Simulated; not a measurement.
Input and command of a calculation (plane waves; scalar-relativistic PAW potentials unless the input names others):

```yaml
crystal:
  lattice:
    - [1.8986059126, 1.0961606347, 10.1611126299]
    - [-1.8986059126, 1.0961606347, 10.1611126299]
    - [0.0, -2.1923212694, 10.1611126299]
  atoms:
    - { symbol: "Y", position: [0.7128775442, 0.7128775442, 0.7128775442] }
    - { symbol: "Y", position: [0.2871224558, 0.2871224558, 0.2871224558] }
    - { symbol: Br, position: [0.8910876631, 0.8910876631, 0.8910876631] }
    - { symbol: Br, position: [0.1089123369, 0.1089123369, 0.1089123369] }
    - { symbol: O, position: [0.638854075, 0.638854075, 0.638854075] }
    - { symbol: O, position: [0.361145925, 0.361145925, 0.361145925] }
basis:
  ecutwfc: 420
kpoints:
  mp_grid: { grid: [6, 6, 6] }
hamiltonian:
  xc: pbesol
  pseudopotentials: { kind: nc }
scf:
  occupations: { method: gaussian, width: 0.02 }
  max_iter: 80
output:
  forces: true
  eigenvalues: true
  stress: true
magnetization:
  spin_polarized: true
  spin_orbit: true
```

```bash
dft run input.yaml --threads 4 --pin off --max-ram 9216MiB --backend cpu --events-out ev --progress --plain --runs-dir out
```

**Question.** What is wrong with this input?

**Answer.** The program refuses it, because of spin-orbit coupling on scalar files and without noncollinear: true (magnetization: not typed → {"spin_polarized": true, "spin_orbit": true}; hamiltonian.pseudopotentials: not typed → {"kind": "nc"}). Without those keys it is accepted.

Abridged log:
```
Error: 2 input errors — fix all and re-run
  1. inconsistent input (magnetization.spin_orbit, magnetization.noncollinear): true requires noncollinear: true — spin–orbit coupling acts on 2-spinor wavefunctions; set both flags
  2. inconsistent input (magnetization.spin_orbit, hamiltonian.pseudopotentials.kind): true requires a fully-relativistic hamiltonian.pseudopotentials.kind (nc_fr or paw_fr), or kind: all_electron without datasets and paw, which then solves Dirac's equation on LAPW. paw_fr resolves this project's PAW files (source: dft) by j as it reads them
```